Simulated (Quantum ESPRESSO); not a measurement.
TaF3:

```
Ta F
1.0
     3.90120    0.00000    0.00000
     0.00000    3.90120    0.00000
     0.00000    0.00000    3.90120
Ta F
1 3
Direct
  0.00000 0.00000 0.00000
  0.00000 0.00000 0.50000
  0.00000 0.50000 0.00000
  0.50000 0.00000 0.00000
```

| Quantity | Value |
| --- | --- |
| Program | Quantum ESPRESSO 7.5 |
| Task | phonons |
| Functional | LDA |
| Potentials or basis | GBRV 1.5 LDA |
| Cutoff | 762 eV |
| Density cutoff | 6095 eV |
| k mesh | 7 × 7 × 7 |
| Occupations | methfessel-paxton, width 0.136 eV |
| Spin | no spin polarisation |
| Form of the LDA correlation | PZ81 |
| Mixing beta | 0.5 |
| Most SCF iterations | 120 |
| SCF threshold | 8e-10 Ry |

The cell and the atoms were relaxed first, to 16.40 Å³/atom (a = 4.033 Å, b = 4.033 Å, c = 4.033 Å, α = 90.00°, β = 90.00°, γ = 90.00°), and the response was taken there.

Q: Where do the zone-centre optical modes lie?

A: T2u at 232 cm⁻¹ (silent); T1u at 265 cm⁻¹ (IR); T1u at 588 cm⁻¹ (IR).

Optical modes at Γ, degenerate ones joined:
```csv
cm⁻¹,components,symmetry,active in
232,3,T2u,silent
265,3,T1u,IR
588,3,T1u,IR
```

Caveat: the mesh is thin for the phonons of a metal.

Run time: a run of the LDA phonon calculation behind this took 16 min (wall time) on one thread of Arm Neoverse V2. The host was shared with other jobs.
